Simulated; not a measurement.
Here is a calculation.

input.yaml

```yaml
crystal:
  lattice:
    - [3.2832070688, 0.0, 0.0]
    - [-1.6416035344, 2.8433407275, 0.0]
    - [0.0, 0.0, 13.76861158]
  atoms:
    - { symbol: Sn, position: [0.6666666667, 0.3333333333, 0.25] }
    - { symbol: Sn, position: [0.3333333333, 0.6666666667, 0.75] }
    - { symbol: Nb, position: [0.6666666667, 0.3333333333, 0.91668429] }
    - { symbol: Nb, position: [0.6666666667, 0.3333333333, 0.58331571] }
    - { symbol: Nb, position: [0.3333333333, 0.6666666667, 0.41668429] }
    - { symbol: Nb, position: [0.3333333333, 0.6666666667, 0.08331571] }
    - { symbol: C, position: [0.0, 0.0, 0.5] }
    - { symbol: C, position: [0.0, 0.0, 0.0] }
hamiltonian:
  xc: lda
  pseudopotentials: { kind: paw }
kpoints:
  mp_grid: { grid: [9, 9, 2] }
scf:
  occupations: { method: fermi_dirac, width: 0.05 }
output:
  forces: true
  stress: true
  eigenvalues: true
  write_density: true
  write_potential: true
  elf: true
  volumetric_format: npy
relax:
  f_tol: 0.01
  max_steps: 40
  cell: { stress_tol: 0.05 }
```

Potentials or basis: built-in PAW.

Launch:

```sh
$ dft run input.yaml --threads 4 --pin off --max-ram 11264MiB --backend cpu --events-out ev --progress --plain --runs-dir out
```

(1) What does it give for the relaxed volume?

(2) Estimate the space group after relaxing (to 0.05 Å).

(3) Estimate the band gap on the k mesh.

Answers

(1) 15.28 Å³/atom.

(2) P6_3/mmc (No. 194).

(3) none (metal or under the smearing width).

Caveat: the PAW data sets come from PBE, with cores solved anew for the run's functional, which leaves a small shift of forces and pressure.

Timing: the LDA cell relaxation behind this (8 atoms in its input) took 59 s of wall time on 4 threads of Intel Xeon at 2.5 GHz (Skylake/Cascade Lake), with a peak memory of 0.6 GiB. The host was shared, and the program was a development build.
